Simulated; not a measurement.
GeS, space group Cmcm, the levels without and with spin-orbit coupling

Program: the Python package of the program (0.2.0).

`ges_soc.py`
```python
'''Levels of GeS without and with spin-orbit coupling.'''

import dft
from pymatgen.core import Lattice, Structure
from pymatgen.io.ase import AseAtomsAdaptor

pmg_structure = Structure(
    Lattice([(1.93412, -5.529, 0.0), (1.93412, 5.529, 0.0), (0.0, 0.0, 3.86175)]),
    ['Ge', 'Ge', 'S', 'S'],
    [
        (0.8617, 0.1383, 0.25),
        (0.1383, 0.8617, 0.75),
        (0.6491, 0.3509, 0.25),
        (0.3509, 0.6491, 0.75),
    ],
)
system = dft.Crystal.from_ase(AseAtomsAdaptor.get_atoms(pmg_structure))

calc = (
    system.calculation()
    .functional(dft.Functional.PBESOL)
    .basis(21 * dft.Ha)
    .kpoints(length=17)
    .occupations('fixed')
    .band_table()
)
for label, variant in (('scalar-relativistic', calc), ('spin-orbit', calc.spin(soc=True))):
    report = variant.run(threads=1, backend='cpu').report
    zero = report['band_edges_ev'][0] if report.get('band_edges_ev') else report['fermi_energy_ev']
    near = [round(e - zero, 3) for e in report['eigenvalues_ev'][0] if abs(e - zero) < 2]
    print(label)
    print('  band edges (eV):', [round(e, 3) for e in report.get('band_edges_ev') or []] or 'none reported')
    print('  levels at k =', report['kpoints_frac'][0], 'within 2 eV of the zero:', near)
```

Output of `python ges_soc.py`:
```text
scalar-relativistic
  band edges (eV): [7.374, 8.193]
  levels at k = [0.0, 0.0, 0.0] within 2 eV of the zero: [-1.74, -0.418]
spin-orbit
  band edges (eV): [7.374, 8.189]
  levels at k = [0.0, 0.0, 0.0] within 2 eV of the zero: [-1.739, -1.739, -0.417, -0.417]
```

Notes:
- The computed bands are complete only to about 1.7 eV above the Fermi level.
- The structure comes from a database of computed cells and needn't be a stable or known phase.
- Levels are Kohn-Sham eigenvalues on this mesh.
- With spin-orbit coupling each level holds one electron and, with inversion or at time-reversal points, comes in pairs; a window in energy can cut a split set.
- Timing: 27 s on 1 thread of Arm Neoverse V1 (shared host), peak memory 0.79 GiB.

(Lines on the test bed's own set-up are left out of the output.)
